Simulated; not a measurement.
EuP under compression and expansion

```xyz
2
Lattice="0.0000 2.9581 2.9581 2.9581 0.0000 2.9581 2.9581 2.9581 0.0000" Properties=species:S:1:pos:R:3 pbc="T T T"
Eu    0.0000    0.0000    0.0000
P     2.9581    2.9581    2.9581
```

Structure from Materials Project entry mp-20300 (possibly hypothetical), not relaxed further.

Where the f shell is localised, expect the real compound to differ from this run without U.

The magnetic state is the one reached from the start moments; no search over orders was made, so it needn't be the ground state.

No spin–orbit coupling, which matters for the heavy atoms here.

All numbers are computed: DFT, PBEsol, all-electron LAPW, scalar-relativistic; DFT, PBEsol, PAW with the program's default frozen-core files, scalar-relativistic.

For LAPW: a Γ-centred 10×10×10 k mesh, Fermi–Dirac smearing of 0.05 eV, basis error target 0.25 meV/atom, spin-polarised from start moments Eu1 7 μB. PAW takes a cutoff of 420 eV at this cell (files made with PBE, cores remade for this functional). The runs share mesh, smearing and spin set-up. Plane-wave (PAW) pressures include the program's estimate of the Pulay term.

The cell above is scaled evenly, with fractional coordinates and shape held.

| V/V(cell) | V (Å³/atom) | P, LAPW (GPa) | P, PAW (GPa) | moment, LAPW (μB) |
| --- | --- | --- | --- | --- |
| 0.9500 | 24.590 | -1.66 | -1.79 | 6.23 |
| 0.9750 | 25.237 | -3.06 | -3.18 | 6.23 |
| 1.0000 | 25.884 | -4.29 | -4.40 | 6.23 |
| 1.0250 | 26.531 | -5.35 | -5.46 | 6.24 |
| 1.0500 | 27.178 | ? | ? | ? |

**Question.** Fill in the row V/V(cell) = 1.0500.

**Answer.** P, LAPW (GPa) = -6.27, P, PAW (GPa) = -6.38, moment, LAPW (μB) = 6.24.

Cost: 10 timed runs behind this (inputs of 2 atoms) took 8.9 to 75 s of wall time each (median 34 s), on one thread (processor not recorded). The program was a development build.
